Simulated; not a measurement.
## LiAl2H6BrO6: which input changes reach the field gradients?

Cell: a computed structure from the Materials Project (it need not be an observed phase).

Space group P6_3/mcm (No. 193); a = 5.2035, c = 14.5320 Å, γ = 120.00°.

| site | Wyckoff | site symmetry | x | y | z |
| --- | --- | --- | --- | --- | --- |
| Li | 2b | -3.m | 0.0000 | 0.0000 | 0.5000 |
| Al | 4d | 3.2 | 0.3333 | 0.6667 | 0.5000 |
| H | 12k | ..m | 0.0000 | 0.6855 | 0.8682 |
| Br | 2a | -62m | 0.0000 | 0.0000 | 0.2500 |
| O | 12k | ..m | 0.0000 | 0.6309 | 0.9330 |

One atom of each set is listed.

Reference run. Computed with an electronic-structure code: DFT, PBE, plane waves and PAW, scalar-relativistic, 420 eV cutoff, Γ-centred 5×5×2 k-points, Fermi–Dirac smearing 0.02 eV.

It gives V_zz (10²¹ V/m²) O 11.58 (η 0.55), H 3.68 (η 0.05), Br 0.83 (η 0.00), among others. Each of these runs changes the input as listed (caps on SCF iterations aside):

A. scf.algorithm: not typed → density_mixing; hamiltonian.xc: pbe → rpbe; accuracy: not typed → high
B. scf.convergence.dr2_threshold: not typed → 1e-06; basis.ecutrho_ratio: not typed → 4

(1) Which of these changes matter for the gradients?

Answers

(1) 

```
run    O V_zz (η)   H V_zz (η)  Br V_zz (η)  largest change of a gradient tensor, all atoms                           note
  A  11.90 (0.55)  3.67 (0.05)  0.82 (0.00)                                            0.31  converged; another functional
  B  11.58 (0.55)  3.68 (0.05)  0.83 (0.00)                                            0.00                      converged
```

Run A moves them most, on O (V_zz from 11.58 to 11.90).

Run A changes hamiltonian.xc, accuracy together, so the table can't tell their shares apart.

On the reference run: The largest force is 0.3 eV/Å, so the atoms aren't at the calculated equilibrium and relaxing them would move these values. With these PAW files V_zz is typically within 2 to 3 % of all-electron values, but misses above 10 % occur on Li.

Cost: 3 timed runs behind this (inputs of 32 atoms) needed 17 to 20 s of wall time each, on one thread of Intel Xeon 6975P-C (Granite Rapids). Launch command: `dft run input.yaml --threads 1 --pin off --max-ram 2560MiB --backend cpu --events-out ev --progress --plain --runs-dir out`. The hosts were shared with other jobs. The program was a development build.
